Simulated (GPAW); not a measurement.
Runs of GPAW 26.7.0 on ZnO (zincite). The structure is hexagonal, space group P6_3mc (No. 186). Conventional cell: a = 3.249 Å, b = 3.249 Å, c = 5.206 Å, α = 90.00°, β = 90.00°, γ = 120.00°. Zn (site symmetry 3m) has 4 O at 1.97 to 1.98 Å as nearest neighbours. O (site symmetry 3m) is surrounded by 4 Zn at 1.97 to 1.98 Å. 

```tsv
task	level	potentials or basis	cell	k mesh	smearing	eigensolver	optimizer	fmax	max steps	target pressure	gap on the mesh (eV)	pressure (GPa)	relaxed volume (Å³/atom)	largest force (eV/Å)
relaxation of cell and atoms	revTPSS	GPAW PAW data sets (gpaw-data 1.2.1), pw	relaxed to -1 GPa	6 × 6 × 3	fermi-dirac 0.05 eV	davidson	BFGS	0.01 eV/Å	100	-1 GPa	(a)	-1.1	-	0.01
relaxation of cell and atoms	TPSS	GPAW PAW data sets (gpaw-data 1.2.1), pw	relaxed	6 × 6 × 3	fermi-dirac 0.05 eV	davidson	BFGS	0.02 eV/Å	60	-	0.67	-0.1	12.23	0.01
band structure	RPBE	the program's PAW data sets (release 1.2.1) made for this functional, pw	as given	9 × 9 × 5	fermi-dirac 0.05 eV	-	-	-	-	-	(b)	10.6	-	0.08
single point	PBE	GPAW PAW data sets (gpaw-data 1.2.1), pw	as given	9 × 9 × 5	gaussian 0.03 eV	-	-	-	-	-	0.80	5.1	-	0.07
single point	PBE	GPAW PAW data sets (gpaw-data 1.2.1), pw	as given	9 × 9 × 5	gaussian 0.012 eV	-	-	-	-	-	0.80	5.1	-	0.07
relaxation of cell and atoms	revPBE	the program's PAW data sets (release 1.2.1) made for this functional, pw	relaxed	6 × 6 × 3	fermi-dirac 0.05 eV	-	BFGS	0.02 eV/Å	100	-	0.77	-0.1	12.71	0.01
```

Alike in all rows: no spin polarisation; cutoff (eV) 800.

**Question.** Estimate the missing entries.

**Answer.** (a) 0.56; (b) 0.90.

Caveats: the real-space grid changes only in steps as the cell moves (some runs); the PAW data sets were made with another functional, which shifts forces and pressure a little (some runs).

Wall-clock times with 4 atoms in the input: PBE single point (2 runs), 79 s each; revPBE cell relaxation, 1.7 min; RPBE band structure, 2.5 min; revTPSS cell relaxation, 6.9 min; TPSS cell relaxation, 11 min. They ran on one thread of various Arm Neoverse and Intel Xeon processors. This isn't a like-for-like benchmark. The hosts were shared with other jobs, which can slow a run.
